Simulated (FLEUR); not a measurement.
CrBr2:

```xyz
3
Lattice="3.7447 -1.8311 0.0000 3.7447 1.8311 0.0000 -0.7268 0.0000 6.4659" Properties=species:S:1:pos:R:3 pbc="T T T"
Br    2.0956    0.0000    4.9579
Br    4.6669    0.0000    1.5080
Cr    0.0000    0.0000    0.0000
```

The cell is a database's computed one.

Base run:

```yaml
Program: FLEUR MaX-R8.1 (later development tree)
Functional: r2SCAN
Potentials_or_basis: all-electron
Basis: FLAPW
Kmax: 4.39 1/bohr
k_mesh: 8 × 8 × 4
Occupations: fermi-dirac, width 0.05 eV
Spin: collinear spin, ferromagnetic start
Starting_moments: "[0.0, 0.0, 3.001] μB"
```

Its results: band gap on the k mesh 1.08 eV, indirect (least direct gap 1.27 eV); net moment 4.00 μB per cell; site moments Br -0.02; Cr +3.61 μB.

Task: The run is repeated on the same cell with these changes: functional from r2SCAN to PBEsol. What comes out?

Result: Band gap on the k mesh 0.41 eV, indirect (least direct gap 0.61 eV); net moment 4.00 μB per cell; site moments Br -0.02; Cr +3.54 μB.

r2SCAN gives the wider gap, since meta-GGAs in the generalised Kohn-Sham scheme recover part of the derivative discontinuity.

Caveats: the meta-GGA is that of a development version, with a GGA for the radial functions and cores and without core tails (some runs).

Not every run made on this cell is shown here.

Wall-clock times with 3 atoms in the input: PBEsol band structure, 4.4 min on 4 MPI ranks of Intel Xeon Platinum 8488C (Sapphire Rapids); r2SCAN band structure, 12 min on 4 MPI ranks of Arm Neoverse N1. The times give a sense of scale, and aren't a controlled comparison. The hosts were shared with other jobs.
